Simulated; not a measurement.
**Hf: equation of state with r2SCAN**

The system is Hf.

```
Hf
1.0
     3.19670    0.00000    0.00000
    -1.59835    2.76842    0.00000
     0.00000    0.00000    5.05780
Hf
2
Direct
  0.66667 0.33333 0.75000
  0.33333 0.66667 0.25000
```

| Property | Result |
| --- | --- |
| Program | unnamed code |
| Task | equation of state |
| Functional | r2SCAN |
| Potentials or basis | all-electron LAPW, scalar-relativistic |
| Basis error allowed | 0.001 eV/atom |
| k mesh | 10 × 10 × 5 |
| Occupations | fermi-dirac, width 0.05 eV |
| Spin | no spin polarisation |

```
Equilibrium volume                        : 22.32 Å³/atom
Bulk modulus at fixed shape and positions : 108 GPa
Pressure derivative of the bulk modulus   : 3.8
```

Energy against volume, from the lowest point:
| volume (Å³/atom) | energy (meV/atom) |
| --- | --- |
| 21.037 | 27.23 |
| 21.485 | 11.13 |
| 21.933 | 2.27 |
| 22.380 | 0.00 |
| 22.828 | 3.66 |
| 23.276 | 12.72 |
| 23.723 | 26.76 |

All runs of the series together: 2.5 min on 1 thread of Arm Neoverse V2, with other jobs on the host.

Caveat: the cell was scaled at fixed shape and fractional positions, which overstates the stiffness of a crystal with free parameters, most of all of layers and chains. The run has no spin-orbit coupling, so splittings on Hf are missing.
